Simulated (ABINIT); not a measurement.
Set up this calculation in ABINIT 10.8.3 (patched build), as the native input.

* Task: single point
* Functional: PBE
* Potentials or basis: JTH PAW PBE v2.0
* Cutoff: 408 eV
* k mesh: 10 × 10 × 10
* Occupations: fermi-dirac, width 0.05 eV
* Spin: no spin polarisation
* Fine-grid cutoff: 816.342 eV
* Exchange and correlation inside the PAW spheres: full angular mesh (pawxcdev 0, this build's default; the released program takes 1)

Crystal: ScAs.

```
As Sc
1.0
     0.00000    2.73200    2.73200
     2.73200    0.00000    2.73200
     2.73200    2.73200    0.00000
As Sc
1 1
Direct
  0.50000 0.50000 0.50000
  0.00000 0.00000 0.00000
```

The input as run:

run.abi

```
# Pseudopotentials
pp_dirpath "./"
pseudos "As.GGA_PBE-JTH.xml, Sc.GGA_PBE-JTH.xml"

# Structure
acell 3.8636314524 3.8636314524 3.8636314524 Angstrom
rprim
     0.0000000000     0.7071067812     0.7071067812
     0.7071067812     0.0000000000     0.7071067812
     0.7071067812     0.7071067812     0.0000000000
ntypat 2
znucl 33 21
natom 2
typat 1 2
xcart
     2.7320000000     2.7320000000     2.7320000000
     0.0000000000     0.0000000000     0.0000000000 Angstrom

# Plane-wave basis
ecut 15.0
pawecutdg 30.0

# k points
kptopt 1
ngkpt 10 10 10
nshiftk 1
shiftk 0.0 0.0 0.0

# Exchange and correlation
ixc 11

# Bands and occupations
nband 17
occopt 3
tsmear 0.05 eV

# SCF cycle
nstep 100
tolvrs 1.0e-9

# Output
iomode 3
prtwf 0
prtden 0
prteig 0
prtebands 0
enunit 2
```

Potentials or basis: JTH PAW PBE v2.0.

Command:

```sh
$ abinit run.abi > log 2>&1
```

Results of the run:

The pressure is 0.9 GPa. The band gap on the k mesh is none (metal or under the smearing width) and the valence electrons inside the program's atomic spheres are As 12.73; Sc 9.13.

Wall time 30 s on 1 thread of Arm Neoverse V1, with other jobs on the host, peak memory 0.11 GiB.
